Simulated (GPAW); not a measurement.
Crystal: PtS.

```
Pt S
1.0
     3.49446    0.00000    0.00000
     0.00000    3.49446    0.00000
     0.00000    0.00000    6.11629
Pt S
2 2
Direct
  0.00000 0.50000 0.00000
  0.50000 0.00000 0.50000
  0.00000 0.00000 0.25000
  0.00000 0.00000 0.75000
```

The cell comes from a database or a generator and needn't be the stable form of this composition.

Program: GPAW 26.7.0. Alike in all runs: no spin polarisation; cell as given; smearing fermi-dirac 0.05 eV.

Task: Order these runs on this cell by their pressure, lowest first.
A. level LDA+U; potentials or basis PAW data sets generated in the run's folder for this functional, pw; U Pt d U = 6.2 eV; k mesh 6 × 6 × 3; cutoff (eV) 500; maxiter 120; convergence default
B. level r2SCAN; potentials or basis GPAW PAW data sets (gpaw-data 1.2.1), pw; k mesh 6 × 6 × 4; cutoff (eV) 600; maxiter 150; band path GXMGZRAZ,XR,MA; band points 100
C. level PBEsol; potentials or basis PAW data sets generated in the run's folder for this functional, pw; k mesh 8 × 8 × 5; cutoff (eV) 600; maxiter 150; band path GXMGZRAZ,XR,MA; band points 60

Result: A (-5.0 GPa), C (-2.8 GPa), B (-0.1 GPa).

Caveats: the PAW data sets were made with another functional, which shifts forces and pressure a little (some runs); the cutoff is short for stress and forces, so pressures can be off by a GPa or more (some runs).

Wall times with 4 atoms in the input: LDA+U single point, 46 s on one thread of Arm Neoverse V1; PBEsol band structure, 6.6 min on one thread of Intel Xeon at 2.5 GHz (Skylake/Cascade Lake); r2SCAN band structure, 13 min on one thread of Intel Xeon at 2.5 GHz (Skylake/Cascade Lake). This isn't a like-for-like benchmark. The hosts were shared with other jobs.
